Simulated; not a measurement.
Debugging a run that restarts from a saved state of Be2C, space group Fm-3m (Python API).

`restart_be2c.py`:
```python
"""Two stages for Be2C: converge the density, then read it back for bands."""

import argparse

import dft
from ase import Atoms

SMEARING = "fermi_dirac"


def main() -> None:
    atoms = Atoms(
        ["Be", "Be", "C"],
        scaled_positions=[
            (0.25, 0.25, 0.25),
            (0.75, 0.75, 0.75),
            (0.0, 0.0, 0.0),
        ],
        cell=[
            (0.0, 2.165, 2.165),
            (2.165, 0.0, 2.165),
            (2.165, 2.165, 0.0),
        ],
        pbc=True,
    )
    be2c = dft.Crystal.from_ase(atoms)

    parser = argparse.ArgumentParser()
    parser.add_argument("stage", choices=["scf", "bands"])
    stage = parser.parse_args().stage
    base = (
        be2c.calculation()
        .basis(34 * dft.Ry)
        .functional(dft.Functional.LDA)
        .occupations(SMEARING)
        .kpoints(7)
        .pseudopotentials("ultrasoft")
    )
    if stage == "scf":
        rep = base.checkpoint(write="be2c.run").run(threads=1).report
        print(f"F = {rep['free_energy_ev']:.5f} eV after {rep['n_iterations']} iterations, saved")
    else:
        points = {"K": (0.375, 0.375, 0.75), "G": (0.0, 0.0, 0.0), "L": (0.5, 0.5, 0.5), "W": (0.5, 0.25, 0.75), "X": (0.5, 0.0, 0.5)}
        outcome = base.checkpoint(read="be2c.run", post_process_only=True).band_structure(list(points.values()), intervals=1).run(threads=1)
        bands = outcome.band_structure()
        for label, levels in zip(points, bands.channels[0].eigenvalues_ev - bands.fermi_energy_ev):
            print(f"{label:3s}", " ".join(f"{e:7.3f}" for e in levels if abs(e) < 6))


if __name__ == "__main__":
    main()
```

```console
$ python restart_be2c.py scf
Traceback (most recent call last):
  File "restart_be2c.py", line 51, in <module>
    main()
    ~~~~^^
  File "restart_be2c.py", line 37, in main
    .pseudopotentials("ultrasoft")
     ~~~~~~~~~~~~~~~~^^^^^^^^^^^^^
  ...
dft.errors.InputError: .pseudopotentials('ultrasoft'): not one of nc, nc_fr, paw, paw_fr, all_electron  [hamiltonian.pseudopotentials.kind]
```
(Library frames cut from the traceback.)

```console
$ python restart_be2c.py bands
Traceback (most recent call last):
  File "restart_be2c.py", line 51, in <module>
    main()
    ~~~~^^
  File "restart_be2c.py", line 37, in main
    .pseudopotentials("ultrasoft")
     ~~~~~~~~~~~~~~~~^^^^^^^^^^^^^
  ...
dft.errors.InputError: .pseudopotentials('ultrasoft'): not one of nc, nc_fr, paw, paw_fr, all_electron  [hamiltonian.pseudopotentials.kind]
$ echo $?
1
```
(Library frames cut from the traceback.)

What is wrong, and how is it mended?

The fault: that kind of potential isn't served. Mended:

```diff
--- before
+++ after
@@ -36,3 +36,2 @@
         .kpoints(7)
-        .pseudopotentials("ultrasoft")
     )
```

After the fix:

Running `python restart_be2c.py scf` prints:
```text
F = -420.33493 eV after 6 iterations, saved
```

Running `python restart_be2c.py bands` prints:
```text
K    -4.677   2.642
G    -0.676  -0.676  -0.676   3.352   3.352   3.352
L    -2.516  -2.516   4.255   4.255
W     5.002
X    -5.417  -5.417   0.508   5.126
```

Total energies depend on the potentials; only differences at equal settings carry meaning. A total without «per atom» is that of the cell as typed. The computed bands are complete only to about 5.9 eV above the Fermi level. The structure is a deposited one; some such entries were measured under pressure or heat, so a shift against it needn't be the functional's error alone. Gaps and levels are Kohn-Sham values on a finite set of k-points. Wall time of the script: 1.5 s on 1 thread of Arm Neoverse V2, with other jobs on the host, peak memory 0.31 GiB.

(Lines on the test bed's own set-up are left out of the output.)
